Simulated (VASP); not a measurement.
Input of a VASP 6.6.1 run:

File INCAR:

```
SYSTEM = Mg3Sb2
  PREC = Accurate
  ENCUT = 600
  EDIFF = 1E-7
  ISMEAR = -1
  SIGMA = 0.05
  LREAL = .FALSE.
  LASPH = .TRUE.
  NELM = 100
  ALGO = Fast
  ISIF = 3
  LWAVE = .FALSE.
  LCHARG = .FALSE.
  GGA = RE
  IVDW = 12
  IBRION = 2
  NSW = 40
  EDIFFG = -0.01
```

KPOINTS

```
Automatic mesh
0
G
  7 7 4
  0 0 0
```

Contents of POSCAR:

```
Mg3Sb2
1.0
    4.5820000000      0.0000000000      0.0000000000
   -2.2910000000      3.9681284001      0.0000000000
    0.0000000000      0.0000000000      7.2440000000
Sb Mg
2 3
Direct
    0.6666666667      0.3333333333      0.7650000000
    0.3333333333      0.6666666667      0.2350000000
    0.0000000000      0.0000000000      0.0000000000
    0.6666666667      0.3333333333      0.3700000000
    0.3333333333      0.6666666667      0.6300000000
```

Potentials or basis: VASP PAW PBE potentials, release 64 (Sb, Mg).

The run is started by

```bash
$ cat potpaw_PBE.64/Sb/POTCAR potpaw_PBE.64/Mg/POTCAR > POTCAR
$ mpirun -np 1 vasp_std > vasp.out
```

(1) Predict the relaxed volume.

(2) What does it give for the band gap on the k mesh?

## Answers

(1) 24.68 Å³/atom.

(2) 0.26 eV, indirect (least direct gap 1.30 eV).

Caveat: the PAW data sets were made with another functional, which shifts forces and pressure a little; spin-orbit coupling is left out, which moves the levels of the heavy elements; an odd mesh through Γ misses points on the zone boundary, where band edges often lie.

The revPBE+D3(BJ) cell relaxation behind this (5 atoms in its input) took 4.2 min of wall time on one MPI rank of Intel Xeon Platinum 8559C (Emerald Rapids). The host was shared, so the time is rough.
